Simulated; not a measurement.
Runs of the program on Bi. It takes space group Im-3m (No. 229, cubic). The conventional cell has a = 3.963 Å, b = 3.963 Å, c = 3.963 Å, α = 90.00°, β = 90.00°, γ = 90.00°. Bi (site symmetry m-3m) is surrounded by 8 Bi at 3.43 Å. This isn't the form of Bi at room conditions, which is rhombohedral.

| task | level | cell | smearing | gap on the mesh (eV) | pressure (GPa) | relaxed volume (Å³/atom) |
| --- | --- | --- | --- | --- | --- | --- |
| relaxation of cell and atoms | PBE+D4 | relaxed | fermi-dirac 0.05 eV | - | 0.0 | 30.18 |
| single point | PBE | as given | gaussian 0.025 eV | none | 0.8 | - |
| relaxation of cell and atoms | RPBE+D3(BJ) | relaxed | fermi-dirac 0.05 eV | none | 0.0 | (a) |
| relaxation of cell and atoms | PBEsol+D4 | relaxed | fermi-dirac 0.05 eV | - | 0.0 | 29.17 |
| relaxation of cell and atoms | RPBE+D4 | relaxed | fermi-dirac 0.05 eV | - | 0.0 | 29.93 |
| relaxation of cell and atoms | PBE+D3(BJ) | relaxed | fermi-dirac 0.05 eV | - | 0.0 | 30.18 |
| relaxation of cell and atoms | PBEsol+D3(BJ) | relaxed | fermi-dirac 0.05 eV | - | 0.0 | 28.52 |
| single point | PBE | as given | gaussian 0.026 eV | none | 0.8 | - |

Alike in all rows: potentials or basis built-in PAW; no spin polarisation; k mesh 9 × 9 × 9; cutoff (eV) 420.

**Question.** Fill in the values left out.

**Answer.** (a) 22.51.

Caveats: spin-orbit coupling is left out, which moves the levels of the heavy elements; the plane-wave basis is chosen anew once the cell has moved, so the energies of steps on either side of that aren't comparable (some runs); the PAW data sets come from PBE, with cores solved anew for the run's functional, which leaves a small shift of forces and pressure (some runs); the volume moved by over 15 % (some runs); pairwise dispersion overbinds metals, which lowers pressure and volume (some runs).

A k mesh can miss the band edges, and the runs leave out spin-orbit coupling on Bi.

A gap of «none» marks a metal or a gap under the smearing width.

Wall-clock times: PBE single point (2 runs), 0.61 to 0.64 s each; PBE+D3(BJ) cell relaxation, 1.5 s; PBE+D4 cell relaxation, 1.5 s; RPBE+D4 cell relaxation, 1.5 s; PBEsol+D4 cell relaxation, 1.8 s; PBEsol+D3(BJ) cell relaxation, 1.8 s; RPBE+D3(BJ) cell relaxation, 2.4 s. They ran on 2 threads of Intel Xeon Platinum 8375C (Ice Lake). Launch command: `dft run input.yaml --threads 2 --pin off --max-ram 5632MiB --backend cpu --events-out ev --progress --plain --runs-dir out`. Each time covers all that its run computed. The hosts were shared, and the program was a development build.
